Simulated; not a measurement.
## CaTl3, one cell by several methods

```
Ca Tl
1.0
     4.82514    0.00000    0.00000
     0.00000    4.82514    0.00000
     0.00000    0.00000    4.82514
Ca Tl
1 3
Direct
  0.00000 0.00000 0.00000
  0.00000 0.50000 0.50000
  0.50000 0.50000 0.00000
  0.50000 0.00000 0.50000
```

Atoms are numbered in the order listed.

The conventional cell has a = 4.825 Å, b = 4.825 Å, c = 4.825 Å, α = 90.00°, β = 90.00°, γ = 90.00°. Ca (atom 1) is surrounded by 12 Tl at 3.41 Å. Tl (atom 2) is surrounded by 4 Ca at 3.41 Å and 8 Tl at 3.41 Å.

Structure from Materials Project entry mp-526 (possibly hypothetical), not relaxed further.

Spin–orbit coupling is left out, though it moves levels of the heavy atoms by tenths of an eV or more.

All numbers are computed: DFT, PBEsol, PAW with the program's default frozen-core files, scalar-relativistic; DFT, PBEsol, all-electron LAPW, scalar-relativistic.

For PAW: a Γ-centred 9×9×9 k mesh, Fermi–Dirac smearing of 0.05 eV, cutoff 420 eV, no spin polarisation; the PAW files were made with PBE, and the program remakes their frozen cores for this functional. LAPW targets a basis error of 1 meV/atom. The runs share mesh, smearing and spin set-up. Plane-wave (PAW) pressures include the program's estimate of the Pulay term.

Stress and pressure are positive in compression.

Levels count from the Fermi level.

PAW results:

| quantity | PAW |
| --- | --- |
| pressure (GPa) | -1.32 |
| highest filled level at M (eV) | -2.990 |
| lowest empty level at M (eV) | 0.661 |
| highest filled level at R (eV) | -2.156 |
| lowest empty level at R (eV) | 2.229 |
| highest filled level at X (eV) | -0.541 |
| lowest empty level at X (eV) | 0.182 |

(1) What does LAPW (all electrons) give for the same quantities?

Answers

(1) 
```json
{"quantity": "pressure (GPa)", "LAPW": "-1.32"}
{"quantity": "highest filled level at M (eV)", "LAPW": "-2.990"}
{"quantity": "lowest empty level at M (eV)", "LAPW": "0.661"}
{"quantity": "highest filled level at R (eV)", "LAPW": "-2.156"}
{"quantity": "lowest empty level at R (eV)", "LAPW": "2.230"}
{"quantity": "highest filled level at X (eV)", "LAPW": "-0.541"}
{"quantity": "lowest empty level at X (eV)", "LAPW": "0.182"}
```

Time and hardware: of two timed runs behind this (inputs of 4 atoms), the shorter took 20 s of wall time and the longer 66 s, on one thread (processor not recorded). The program was a development build.
